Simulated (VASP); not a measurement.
# Ta2C under changes of volume

One of the cells (14.050 Å³/atom); the others are scaled copies at fixed shape and fractional positions:

```xyz
3
Lattice="3.1265 0.0000 0.0000 -1.5632 2.7076 0.0000 0.0000 0.0000 4.9792" Properties=species:S:1:pos:R:3 pbc="T T T"
Ta    1.5632    0.9025    3.7244
Ta    0.0000    1.8051    1.2548
C     0.0000    0.0000    0.0000
```

| Item | Value |
| --- | --- |
| Program | VASP 6.6.1 |
| Functional | PBE |
| Potentials or basis | VASP PAW PBE potentials, release 64 (Ta_pv, C) |
| Cutoff | 520 eV |
| k mesh | 10 × 10 × 6 |
| Occupations | fermi-dirac, width 0.05 eV |
| Spin | no spin polarisation |

| volume (Å³/atom) | energy over the lowest point (meV/atom) | pressure (GPa) | largest force (eV/Å) |
| --- | --- | --- | --- |
| 12.948 | 76.33 | 25.0 | 0.842 |
| 13.223 | 39.85 | 17.4 | 0.623 |
| 13.499 | 15.75 | 10.6 | 0.421 |
| 14.050 | 0.00 | -1.1 | 0.063 |
| 14.325 | ? | ? | ? |
| 14.601 | 20.77 | -10.7 | 0.242 |

Q: What does the run at 14.325 Å³/atom give?

A: Energy over the lowest point 6.27 meV/atom; pressure -6.2 GPa; largest force 0.095 eV/Å.

Worked out: A Birch-Murnaghan fit of order 3 (a polynomial in V^(-2/3)) to the other rows has its minimum at 13.99 Å³/atom with B0 = V·E''(V) = 274 GPa and B' = 4.2 at fixed shape and positions, which overstates the stiffness. It gives 6.27 meV/atom at 14.325 Å³/atom, against the run's 6.27, and -dE/dV = -6.1 GPa, against -6.2.

Energies are extrapolated to zero smearing.

Cost: 6 timed runs behind this (PBE equation of state; inputs of 3 atoms) took 34 to 39 s of wall time each (median 36 s), on one MPI rank of Intel Xeon Platinum 8488C (Sapphire Rapids). Launch command: `mpirun -np 1 vasp_std > vasp.out`. The hosts were shared with other jobs.
